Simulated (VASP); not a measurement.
# LiBr (P6_3mc) in VASP: notebook

The runs below take LiBr through single point, with r2SCAN, PBEsol.

All numbers are computed with VASP 6.6.1; they aren't measurements. Logs are shortened: lines on timing, memory, paths and dates and some standing lists are left out, and cuts for length are marked.

## Step 1: The undisturbed crystal

It takes space group P6_3mc (No. 186, hexagonal). The conventional cell has a = 4.140 Å, b = 4.140 Å, c = 6.693 Å, α = 90.00°, β = 90.00°, γ = 120.00°. Around Li (site symmetry 3m) lie 4 Br at 2.52 to 2.54 Å. Br (site symmetry 3m) has 4 Li at 2.52 to 2.54 Å as nearest neighbours.

The cell comes from a database or a generator and needn't be the stable form of this composition.

## Step 2: Single point, r2SCAN (functional r2SCAN, strained and moved within the space group)

File POSCAR:

```
LiBr
1.0
    4.3587873557      0.0000000000      0.0000000000
   -2.1793936779      3.7748205798      0.0000000000
    0.0000000000      0.0000000000      6.4448365099
Li Br
2 2
Direct
    0.6666666700      0.3333333300      0.8544647413
    0.3333333300      0.6666666700      0.3544647413
    0.6666666700      0.3333333300      0.5205332587
    0.3333333300      0.6666666700      1.0205332587
```

File INCAR.step1:

```
SYSTEM = LiBr
  PREC = Accurate
  ENCUT = 520
  ISMEAR = 0
  SIGMA = 0.02
  LREAL = .FALSE.
  LASPH = .TRUE.
  NELM = 100
  NBANDS = 18
  GGA = PE
  ALGO = Normal
  EDIFF = 1E-4
  LWAVE = .TRUE.
  LCHARG = .FALSE.
```

File INCAR.step2:

```
SYSTEM = LiBr
  PREC = Accurate
  ENCUT = 520
  EDIFF = 1E-7
  ISMEAR = 0
  SIGMA = 0.02
  LREAL = .FALSE.
  LASPH = .TRUE.
  NELM = 100
  ALGO = Normal
  ISIF = 2
  LWAVE = .FALSE.
  LCHARG = .FALSE.
  METAGGA = R2SCAN
  LMIXTAU = .TRUE.
  NBANDS = 18
  ISTART = 1
```

File KPOINTS:

```
regular mesh
0
G
  6 6 4
  0 0 0
```

Potentials or basis: VASP PAW PBE potentials, release 64 (Li_sv, Br).

Run with:

```sh
$ cat potpaw_PBE.64/Li_sv/POTCAR potpaw_PBE.64/Br/POTCAR > POTCAR
$ cp INCAR.step1 INCAR
$ mpirun -np 1 vasp_std > vasp.out
$ cp INCAR.step2 INCAR
$ mpirun -np 1 vasp_std > vasp.out
```

OUTCAR:

```text
SYSTEM = LiBr
   PREC = Accurate
   ENCUT = 520
   EDIFF = 1E-7
   ISMEAR = 0
   LREAL = .FALSE.
   LASPH = .TRUE.
   NELM = 100
   ISIF = 2
   METAGGA = R2SCAN
   ISTART = 1

 ion  position               nearest neighbor table
   1  0.667  0.333  0.854-   3 2.15
   2  0.333  0.667  0.354-   4 2.15
   3  0.667  0.333  0.521-   1 2.15
   4  0.333  0.667  0.021-   2 2.15

  LATTYP: Found a hexagonal cell.
 ALAT       =     4.3587873557
 C/A-ratio  =     1.4785847494

  Lattice vectors:

 A1 = (   4.3587873557,   0.0000000000,   0.0000000000)
 A2 = (  -2.1793936779,   3.7748205798,   0.0000000000)
 A3 = (   0.0000000000,   0.0000000000,   6.4448365099)

Analysis of symmetry for initial positions (statically):
=====================================================================
 Subroutine PRICEL returns:
 Original cell was already a primitive cell.

 Routine SETGRP: Setting up the symmetry group for a
 hexagonal supercell.

 Subroutine GETGRP returns: Found 12 space group operations
 (whereof  6 operations were pure point group operations)
 out of a pool of 24 trial point group operations.

The static configuration has the point symmetry C_3v.
 The point group associated with its full space group is C_6v.

Analysis of symmetry for dynamics (positions and initial velocities):
=====================================================================
 Subroutine PRICEL returns:
 Original cell was already a primitive cell.

 Routine SETGRP: Setting up the symmetry group for a
 hexagonal supercell.

 Subroutine GETGRP returns: Found 12 space group operations
 (whereof  6 operations were pure point group operations)
 out of a pool of 24 trial point group operations.

The dynamic configuration has the point symmetry C_3v.
 The point group associated with its full space group is C_6v.

 Subroutine INISYM returns: Found 12 space group operations
 (whereof  6 operations are pure point group operations),
 and found     1 'primitive' translations

----------------------------------------------------------------------------------------

                                     Primitive cell

  volume of cell :     106.0410

  direct lattice vectors                    reciprocal lattice vectors
     4.358787356  0.000000000  0.000000000     0.229421607  0.132456627  0.000000000
    -2.179393678  3.774820580  0.000000000     0.000000000  0.264913253  0.000000000
     0.000000000  0.000000000  6.444836510     0.000000000  0.000000000  0.155162974

  length of vectors
     4.358787356  4.358787356  6.444836510     0.264913253  0.264913253  0.155162974

  position of ions in fractional coordinates (direct lattice)
     0.666666670  0.333333330  0.854464741
     0.333333330  0.666666670  0.354464741
     0.666666670  0.333333330  0.520533259
     0.333333330  0.666666670  0.020533259

  ion indices of the primitive-cell ions
   primitive index   ion index
                 1           1
                 2           2
                 3           3
                 4           4

----------------------------------------------------------------------------------------

 KPOINTS: regular mesh

Automatic generation of k-mesh.
 Grid dimensions read from file:
 generate k-points for:    6    6    4

 Generating k-lattice:

  Cartesian coordinates                     Fractional coordinates (reciprocal lattice)
     0.038236935  0.022076104  0.000000000     0.166666667  0.000000000  0.000000000
     0.000000000  0.044152209  0.000000000     0.000000000  0.166666667  0.000000000
     0.000000000  0.000000000  0.038790744     0.000000000  0.000000000  0.250000000

  Length of vectors
     0.044152209  0.044152209  0.038790744

  Shift w.r.t. Gamma in fractional coordinates (k-lattice)
     0.000000000  0.000000000  0.000000000

 Subroutine IBZKPT returns following result:
 ===========================================

 Found     21 irreducible k-points:

 Following reciprocal coordinates:
            Coordinates               Weight
  0.000000  0.000000  0.000000      1.000000
  0.166667  0.000000  0.000000      6.000000
  0.333333  0.000000  0.000000      6.000000
  0.500000  0.000000  0.000000      3.000000
  0.166667  0.166667  0.000000      6.000000
  0.333333  0.166667  0.000000     12.000000
[... 13 lines left out ...]
  0.333333  0.166667  0.500000     12.000000
  0.333333  0.333333  0.500000      2.000000
   k-points           NKPTS =     21   k-points in BZ     NKDIM =     21   number of bands    NBANDS=     18
   number of dos      NEDOS =    301   number of ions     NIONS =      4
   total plane-waves  NPLWV =  49152
   dimension x,y,z NGX =    32 NGY =   32 NGZ =   48
   dimension x,y,z NGXF=    64 NGYF=   64 NGZF=   96
   ions per type =               2   2
   NGX,Y,Z   is equivalent  to a cutoff of  12.20, 12.20, 12.38 a.u.
   NGXF,Y,Z  is equivalent  to a cutoff of  24.41, 24.41, 24.76 a.u.
 SYSTEM =  LiBr
   PREC   = accura    normal or accurate (medium, high low for compatibility)
   ISTART =      1    job   : 0-new  1-cont  2-samecut
   ICHARG =      0    charge: 1-file 2-atom 10-const
   ISPIN  =      1    spin polarized calculation?
   LNONCOLLINEAR =      F non collinear calculations
   LSORBIT =      F    spin-orbit coupling
   LASPH  =      T    aspherical Exc in radial PAW
   ENCUT  =  520.0 eV  38.22 Ry    6.18 a.u.   8.10  8.10 11.98*2*pi/ulx,y,z
   NELM   =    100;   NELMIN=  2; NELMDL=  0     # of ELM steps
   EDIFF  = 0.1E-06   stopping-criterion for ELM
   LREAL  =      F    real-space projection
   EDIFFG = 0.1E-05   stopping-criterion for IOM
   NSW    =      0    number of steps for IOM
   IBRION =     -1    ionic relax: 0-MD 1-quasi-New 2-CG
   NFREE  =      0    steps in history (QN), initial steepest desc. (CG)
   ISIF   =      2    stress and relaxation
   ISYM   =      2    0-nonsym 1-usesym 2-fastsym
   POTIM  = 0.5000    time-step for ionic-motion
   TEBEG  =    0.0;   TEEND  =   0.0 temperature during run
   PSTRESS=    0.0 pullay stress
   NELECT =      20.0000    total number of electrons
   NUPDOWN=      -1.0000    fix difference up-down
   EMIN   =  10.00;   EMAX   =-10.00  energy-range for DOS
   EFERMI =   0.00;   METHOD = LEGACY
   ISMEAR =     0;   SIGMA  =   0.02  broadening in eV -4-tet -1-fermi 0-gaus
   EFERMI_NEDOS =   21; number of points for ismear=-14 and -15
   IALGO  =     38    algorithm
   IMIX   =      4    mixing-type and parameters
     AMIX     =   0.40;   BMIX     =  1.00
     AMIX_MAG =   1.60;   BMIX_MAG =  1.00
  volume/ion in A,a.u.               =      26.51       178.90
  Fermi-wavevector in a.u.,A,eV,Ry     =   0.938844  1.774158 11.992562  0.881428
  Thomas-Fermi vector in A             =   2.066097
   LORBIT       =      0    0 simple, 1 ext, 2 COOP (PROOUT), +10 PAW based schemes
   METAGGA = R2SCAN    functional components
   LHFCALC =     F    Hartree Fock is set to
   AEXX    =    0.0000 exact exchange contribution
   IVDW    =     0    specifies the selected vdW correction
   LEPSILON=     F    determine dielectric tensor
   LRPA    =     F    only Hartree local field effects (RPA)
 non-spin polarized calculation
 Gauss-broadening in eV      SIGMA  =   0.02
  energy-cutoff  :      520.00
  volume of cell :      106.04
 maximum number of plane-waves:      2872
   NGX = 17   NGY = 17   NGZ = 23

 number of electron      19.9999996 magnetization

 Free energy of the ion-electron system (eV)
  ---------------------------------------------------
  ext. energy  EPLUGINS =         0.00000000
  ---------------------------------------------------
  free energy    TOTEN  =       -37.78274039 eV

  energy without entropy =      -37.78274039  energy(sigma->0) =      -37.78274039

 E-fermi :  -1.8618     XC(G=0):  -7.5869

 val. band max:       -1.9593647607   @ k =   0.0000   0.0000   0.0000
 cond. band min:       3.5186505773   @ k =   0.0000   0.0000   0.0000
 fundamental gap:      5.4780153380
 Fermi energy:        -1.8618453311

 k-point     1 :       0.0000    0.0000    0.0000
  band No.  band energies     occupation
      1     -47.0304      2.00000
      2     -47.0295      2.00000
      3     -15.1867      2.00000
      4     -14.9268      2.00000
      5      -3.9827      2.00000
      6      -2.4230      2.00000
[... 10 lines left out ...]
     17       8.9676      0.00000
     18       9.1051      0.00000

 k-point     2 :       0.1667    0.0000    0.0000
  band No.  band energies     occupation
      1     -47.0303      2.00000
      2     -47.0295      2.00000
      3     -15.1452      2.00000
      4     -14.9149      2.00000
      5      -3.8690      2.00000
      6      -2.7489      2.00000
[... 10 lines left out ...]
     17       8.9829      0.00000
     18       9.0437      0.00000

 k-point     3 :       0.3333    0.0000    0.0000
  band No.  band energies     occupation
      1     -47.0302      2.00000
      2     -47.0296      2.00000
      3     -15.0510      2.00000
      4     -14.9000      2.00000
      5      -3.6342      2.00000
      6      -3.2948      2.00000
[... 10 lines left out ...]
     17       9.3451      0.00000
     18      10.1156      0.00000

 k-point     4 :       0.5000    0.0000    0.0000
  band No.  band energies     occupation
      1     -47.0300      2.00000
      2     -47.0297      2.00000
      3     -14.9893      2.00000
      4     -14.9060      2.00000
      5      -3.7314      2.00000
      6      -3.2042      2.00000
[... 312 lines left out ...]
      4     -14.9914      2.00000
      5      -3.4160      2.00000
      6      -3.4160      2.00000
[... 10 lines left out ...]
     17       9.0612      0.00000
     18       9.0612      0.00000

 k-point    20 :       0.3333    0.1667    0.5000
  band No.  band energies     occupation
      1     -47.0299      2.00000
      2     -47.0299      2.00000
      3     -14.9484      2.00000
      4     -14.9484      2.00000
      5      -3.6136      2.00000
      6      -3.6136      2.00000
[... 10 lines left out ...]
     17       9.4517      0.00000
     18       9.4517      0.00000

 k-point    21 :       0.3333    0.3333    0.5000
  band No.  band energies     occupation
      1     -47.0298      2.00000
      2     -47.0298      2.00000
      3     -14.9339      2.00000
      4     -14.9339      2.00000
      5      -3.5291      2.00000
      6      -3.5291      2.00000
[... 10 lines left out ...]
     17       9.6695      0.00000
     18       9.6695      0.00000

------------------------ aborting loop because EDIFF is reached ----------------------------------------

  FORCE on cell =-STRESS in cart. coord.  units (eV):
  Direction    XX          YY          ZZ          XY          YZ          ZX
  --------------------------------------------------------------------------------------
  -------------------------------------------------------------------------------------
  Total       -1.4807105     -1.4807105      5.7534357      0.0000000     -0.0000000      0.0000000
  in kB      -22.3721050    -22.3721050     86.9288519      0.0000000     -0.0000000      0.0000000
  external PRESSURE =      14.0615473 kB  Pullay stress =       0.0000000 kB

 VOLUME and BASIS-vectors are now :
 -----------------------------------------------------------------------------
  energy-cutoff  :      520.00
  volume of cell :      106.04
      direct lattice vectors                 reciprocal lattice vectors
     4.358787356  0.000000000  0.000000000     0.229421607  0.132456627  0.000000000
    -2.179393678  3.774820580  0.000000000     0.000000000  0.264913253  0.000000000
     0.000000000  0.000000000  6.444836510     0.000000000  0.000000000  0.155162974

 POSITION                                       TOTAL-FORCE (eV/Angst)
 -----------------------------------------------------------------------------------
      2.17939      1.25827      5.50689        -0.000000      0.000000      1.676765
     -0.00000      2.51655      2.28447         0.000000     -0.000000      1.676765
      2.17939      1.25827      3.35475        -0.000000     -0.000000     -1.676765
     -0.00000      2.51655      0.13233        -0.000000      0.000000     -1.676765
 -----------------------------------------------------------------------------------
    total drift:                                0.000004     -0.000003      0.108343

  FREE ENERGIE OF THE ION-ELECTRON SYSTEM (eV)
  ---------------------------------------------------
  free  energy   TOTEN  =       -37.7827403908 eV

  energy  without entropy=      -37.7827403908  energy(sigma->0) =      -37.78274039
```

Wall time 79 s (1 thread of Intel Xeon Platinum 8559C (Emerald Rapids), shared host); peak memory 0.23 GiB.

What came out:

* Free energy: -37.7827 eV
* Largest force: 1.677 eV/Å
* Band gap on the k mesh: 5.48 eV, direct

Forces in eV/Å, atoms in the order of the input:
```
Li   0.000  0.000  1.677
Li   0.000  0.000  1.677
Br   0.000  0.000 -1.677
Br   0.000  0.000 -1.677
```

Caveat: the cutoff is under 1.25 times the usual one of these potentials, so pressure, stress and relaxed cells hold a basis-set (Pulay) error; the PAW data sets were made with another functional, which shifts forces and pressure a little. A k mesh can miss the band edges.

(Continued in part 2 of 2.)
